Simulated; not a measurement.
# Run record: effective masses from band slopes of CdS (F-43m)

Level of theory: r²SCAN, all-electron LAPW, scalar-relativistic.

The cell comes from a PAW relaxation under the same functional.

The run reads the converged density of an earlier one (folder ck) and closes the SCF again from it before it solves the listed points.

Command line:

```sh
dft run input.yaml --threads 1 --pin off --max-ram 3072MiB --backend cpu --events-out ev --progress --plain --runs-dir out
```

input.yaml:

```yaml
crystal:
  lattice:
    - [0.0, 2.93927501886, 2.93927501886]
    - [2.93927501886, 0.0, 2.93927501886]
    - [2.93927501886, 2.93927501886, 0.0]
  atoms:
    - { symbol: Cd, position: [0.0, 0.0, 0.0] }
    - { symbol: S, position: [0.75, 0.75, 0.75] }
kpoints:
  mp_grid: { grid: [8, 8, 8] }
scf:
  occupations: { method: fixed }
hamiltonian:
  xc: r2scan
  pseudopotentials: { kind: all_electron, lapw: { basis_error: 0.001 } }
output:
  eigenstates:
    kpoints:
      - [0.0, 0.0, 0.0]
      - [0.0, 0.002339001, 0.002339001]
      - [0.0, 0.004678001, 0.004678001]
      - [0.0, 0.009356003, 0.009356003]
      - [0.002339001, 0.0, 0.002339001]
      - [0.004678001, 0.0, 0.004678001]
      - [0.009356003, 0.0, 0.009356003]
      - [0.002339001, 0.002339001, 0.0]
      - [0.004678001, 0.004678001, 0.0]
      - [0.009356003, 0.009356003, 0.0]
      - [0.001653923, 0.001653923, 0.003307847]
      - [0.003307847, 0.003307847, 0.006615693]
      # ... 22 further points ...
      - [0.010803382, 0.010803382, 0.010803382]
      - [-0.000954893, -0.000954893, 0.001909786]
      - [-0.001909786, -0.001909786, 0.003819572]
      - [-0.003819572, -0.003819572, 0.007639144]
    de_dk: true
    e_range: [-3, 4.547674172863]
checkpoint:
  read: ck
```

Output (shortened where marked):

```
Warning: RAYON_NUM_THREADS=1 ignored (pool sized by the plan → 1); use --threads N
LAPW: plane waves up to 7.973 Å⁻¹, error target 1.0e-3 eV per atom; small_component_spin mean_spin; S in spheres of 1.105 Å, 14 of its electrons in bands, Dirac shells []; Cd in spheres of 1.440 Å, 20 of its electrons in bands, ...
Engine: dft, x86_64-unknown-linux-gnu
Pseudopotentials: kind: all_electron
Pseudopotential: Cd, LAPW, valence charge 20, lapw/all_electron/scalar/gaussian/Cd, Koelling and Harmon's equation, gaussian nucleus
Pseudopotential: S, LAPW, valence charge 14, lapw/all_electron/scalar/gaussian/S, Koelling and Harmon's equation, gaussian nucleus
Functional definition: r2SCAN
  parameter k0 = 0.174
  parameter k1 = 0.065
  parameter a1 = 4.9479
  exchange = r2scan_x(k0 = k0, k1 = k1, a1 = a1)
  correlation = r2scan_c
davidson cushion auto → on  (no smearing: the cushion is to keep the highest requested band from converging to the state above it; pin scf.eigensolver.cushion to override)
Crystal: 2 atoms, lattice volume = 50.787 Å³
Basis set: ecut = 242.16857727588834 eV, 411 PW (Γ), exchange–correlation at level 3
[... 16 lines left out ...]
SCF iter   3: F=—  HF=-163125.217146 eV  |F-HF|=—  |Δ(HF+E_count)|=  4.66e-10  Δρ=1.04e-8  dr2=5.17e-14  dr2_τ=1.10e-10  ethr=2.78e-12 (applied; sched 1.00e-12)  ⟨swp⟩=2.0  Hψ=1792  notcnv=0
SCF iter   4: F=—  HF=-163125.217146 eV  |F-HF|=—  |Δ(HF+E_count)|=  5.82e-11  Δρ=5.91e-9  dr2=6.71e-15  dr2_τ=4.10e-11  ethr=2.78e-12 (applied; sched 1.00e-12)  ⟨swp⟩=2.0  Hψ=1792  notcnv=0
SCF iter   5: F=—  HF=-163125.217146 eV  |F-HF|=—  |Δ(HF+E_count)|=  1.16e-10  Δρ=4.00e-9  dr2=3.53e-15  dr2_τ=1.46e-11  ethr=2.78e-12 (applied; sched 1.00e-12)  ⟨swp⟩=2.0  Hψ=1792  notcnv=0
SCF iter   6: F=-163125.217146 eV  HF=-163125.217146 eV  |F-HF|=2.91e-11  |Δ(HF+E_count)|=  2.33e-10  Δρ=2.67e-9  dr2=1.62e-15  dr2_τ=6.36e-12  ethr=2.78e-12 (applied; sched 1.00e-12)  ⟨swp⟩=2.0  Hψ=1792  notcnv=0
SCF 1 converged in 6 iterations: F = -163125.217146 eV  dr2 = 1.62e-15
NSCF: frozen V_eff on 38 k-points
SCF converged after 6 iterations
Free energy (F): -163125.217146 eV
Harris-Foulkes:  -163125.217146 eV  (|F-HF|=2.91e-11)
Internal energy: -163125.217146 eV  (E = F + TS)
E sigma→0 (E₀):  -163125.217146 eV
Fermi energy:    7.130828 eV
--- Per-component energies (eV) ---
  E_band       = -1790.571276
  E_kinetic    = 170402.411549
  E_xc         = -4935.577558
  E_electrostatic = -328592.051138  (all electrons and nuclei)
  E_smearing   = -0.000000  (= −TS)
  E_closure    = 0.000000  (closes the sum)
  Σ components = -163125.217146   (vs F -163125.217146, Δ=0.00e0)
  Basis errors (estimates in eV, not in F): energy 5.4e-4 per atom: plane waves 4.9e-4 (2.8e-4 summed), levels above the bands 0.0e0, relativity 4.7e-8, radial functions 5.1e-5, core shells 2.3e-7; eigenvalues (radial functions ...
```

The calculation finished and met its thresholds.

**Band extrema**

Band extrema of a crystal from Kohn-Sham levels and slopes, searched on the fine mesh and refined; masses in electron masses from slopes a step away, negative for holes; Cartesian axes as in the input; principal masses of single bands.

```json
{"Fine mesh": "12, 12, 12", "Band gap": "1.548 eV", "Least direct gap on mesh": "1.548 eV"}
```

| side | point | k a (r.l.u.) | k b (r.l.u.) | k c (r.l.u.) | valleys | level (eV over the valence top) | mass light (mₑ) | mass middle (mₑ) | mass heavy (mₑ) |
| --- | --- | --- | --- | --- | --- | --- | --- | --- | --- |
| conduction | Gamma | 0 | 0 | 0 | 1 | 1.548 | 0.152 | 0.152 | 0.152 |
| valence | Gamma | 0 | 0 | 0 | 1 | 0 | – | – | – |

**Masses along directions**

Branches counted from each extremum; the finite step makes the lightest masses up to 3 per cent heavy.

```
Fine mesh : 12, 12, 12
```

```csv
side,point,k a (r.l.u.),k b (r.l.u.),k c (r.l.u.),direction,number,level from its edge (eV),band mass (mₑ)
conduction,Gamma,0,0,0,100,1,0,0.152
conduction,Gamma,0,0,0,010,1,0,0.152
conduction,Gamma,0,0,0,001,1,0,0.152
conduction,Gamma,0,0,0,110,1,0,0.152
conduction,Gamma,0,0,0,111,1,0,0.152
conduction,Gamma,0,0,0,11-2,1,0,0.152
valence,Gamma,0,0,0,100,1,0,-0.7893
valence,Gamma,0,0,0,100,2,0,-0.7893
valence,Gamma,0,0,0,100,3,0,-0.1651
valence,Gamma,0,0,0,010,1,0,-0.7893
valence,Gamma,0,0,0,010,2,0,-0.7893
valence,Gamma,0,0,0,010,3,0,-0.1651
valence,Gamma,0,0,0,001,1,0,-0.7893
valence,Gamma,0,0,0,001,2,0,-0.7893
valence,Gamma,0,0,0,001,3,0,-0.1651
valence,Gamma,0,0,0,110,1,0,-3.373
valence,Gamma,0,0,0,110,2,0,-0.7893
valence,Gamma,0,0,0,110,3,0,-0.1423
valence,Gamma,0,0,0,111,1,0,-1.613
valence,Gamma,0,0,0,111,2,0,-1.613
valence,Gamma,0,0,0,111,3,0,-0.1361
valence,Gamma,0,0,0,11-2,1,0,-1.702
valence,Gamma,0,0,0,11-2,2,0,-1.06
valence,Gamma,0,0,0,11-2,3,0,-0.1417
```

Caveats: no spin-orbit coupling on heavy atoms; semilocal gaps are low, and what follows the gap (onsets, screening, light masses) shifts with it; without spin-orbit coupling, bands that meet at the valence top are not the light and heavy holes of experiment.

Time and hardware: 8.3 s on 1 thread of Intel(R) Xeon(R) 6975P-C (Granite Rapids) (shared host), peak memory 0.39 GiB.
